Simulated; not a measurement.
Method: DFT PBE, scalar-relativistic, plane waves, PAW. Settings: cutoff 420 eV, Γ-centred meshes spaced at most about 0.3 Å⁻¹ (2π included), Gaussian smearing. No spin polarisation.

All energies are static (0 K, no zero-point motion).

Two relaxed structures of SnO2:

A.

Space group R-3m:H (No. 166). a = 3.233 Å, b = 3.233 Å, c = 14.823 Å, α = 90.00°, β = 90.00°, γ = 120.00°
```csv
atom,site,symmetry,x,y,z
Sn,3a,-3m,0.0000,0.0000,0.0000
O,6c,3m,0.3333,0.6667,0.9321
```

B.

Space group P-3m1 (No. 164). a = 3.228 Å, b = 3.228 Å, c = 5.483 Å, α = 90.00°, β = 90.00°, γ = 120.00°
```
atom  site  symmetry       x       y       z
  Sn    1a      -3m.  0.0000  0.0000  0.0000
   O    2d       3m.  0.3333  0.6667  0.1845
```

Question: Which is lower in energy, and by how much?

Answer: A is lower, by 4 meV/atom. A has the cadmium chloride type, space group R-3m (No. 166), 14.9 Å³/atom and a gap of 2.03 eV on its mesh; B has the cadmium iodide type, space group P-3m1 (No. 164), 16.5 Å³/atom and a gap of 2.30 eV. Counting O atoms around Sn (those within 1.25 times the shortest such distance or 1.15 times the sum of covalent radii), A and B both have Sn 6. Origin: A, invented, matching a Materials Project cell; B, invented. The lowest form computed isn't among them: it has the rutile type, space group P4_2/mnm (No. 136), 12.6 Å³/atom, is reached from a measured cell (COD) and lies 149 meV/atom below the best shown.

No dispersion correction is applied, so the spacing and binding between layers, chains or molecules are poorly described (R-3m, P-3m1), and this can change margins and order among such cells. Kohn–Sham gaps at this level usually fall short of measured ones. Cells relaxed within their symmetry can be saddle points. Some types were kept out of the candidates beforehand, so the set may lack a known form.
